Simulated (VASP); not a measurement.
KSe, 12 atoms in the cell. Symmetry: P-62m, No. 189, hexagonal system. Conventional cell: a = 8.937 Å, b = 8.937 Å, c = 6.054 Å, α = 90.00°, β = 90.00°, γ = 120.00°. K (site symmetry m2m) has 6 Se at 3.36 to 3.43 Å as nearest neighbours. K (site symmetry m2m) has 6 Se at 3.29 to 3.36 Å as nearest neighbours. Se (site symmetry 3m) is surrounded by 1 Se at 2.41 Å. Around Se (site symmetry 3) lie 1 Se at 2.42 Å. The cell comes from a database or a generator and needn't be the stable form of this composition.

* Program: VASP 6.6.1
* Task: single point
* Functional: PBE
* Potentials or basis: VASP PAW PBE potentials, release 64 (K_sv, Se)
* Cutoff: 520 eV
* k mesh: 3 × 3 × 4
* Occupations: gaussian, width 0.1 eV
* Spin: no spin polarisation
* Dipole correction: no
* Further INCAR settings: ALGO = Fast; EDIFF = 1e-06; NBANDS = 57

Potentials or basis: VASP PAW PBE potentials, release 64 (K_sv, Se).

The run is started by

```sh
$ cat potpaw_PBE.64/K_sv/POTCAR potpaw_PBE.64/Se/POTCAR > POTCAR
$ mpirun -np 1 vasp_std > vasp.out
```

Hardware: 1 thread of Intel(R) Xeon(R) Platinum 8259CL CPU @ 2.50GHz (Skylake/Cascade Lake), with other jobs on the host.

Task: How long does it take, and how much memory?

Result: Wall time 8.2 min on 1 thread of Intel(R) Xeon(R) Platinum 8259CL CPU @ 2.50GHz (Skylake/Cascade Lake), on a shared host, peak memory 0.6 GiB. Counts: scf iterations 21, k points 9.
